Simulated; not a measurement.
## YPt3 under pressure

All numbers below come from DFT PBEsol, scalar-relativistic, plane waves, PAW. Plane waves to 420 eV; Γ-centred k mesh 10×10×10; Fermi-Dirac smearing of 0.15 eV. No spin polarisation. Phonons by linear response, acoustic sum rule imposed.

The cell, relaxed at this level:
```xyz
4
Lattice="4.0643 0.0000 0.0000 0.0000 4.0643 0.0000 0.0000 0.0000 4.0643" Properties=species:S:1:pos:R:3 pbc="T T T"
Y     0.0000    0.0000    0.0000
Pt    0.0000    2.0321    2.0321
Pt    2.0321    0.0000    2.0321
Pt    2.0321    2.0321    0.0000
```

In a metal, frequencies and elastic constants depend on the k mesh and the smearing, soft modes and shear constants most. Spin–orbit coupling is left out, which can shift energies with elements as heavy as these.

Optical modes at Γ (cm⁻¹) at zero pressure: 124, 125, 203.

Question: Under hydrostatic pressure the same modes lie at 126, 129, 207 cm⁻¹. What is the pressure, and how much has the cell shrunk?

Answer: 2 GPa; the volume is 1.0 % smaller.

Cost: of two timed runs behind this (PBEsol phonon), the shorter took 3.1 min of wall time and the longer 3.2 min, on one thread of Arm Neoverse V2. The hosts were shared, and the program was a development build.
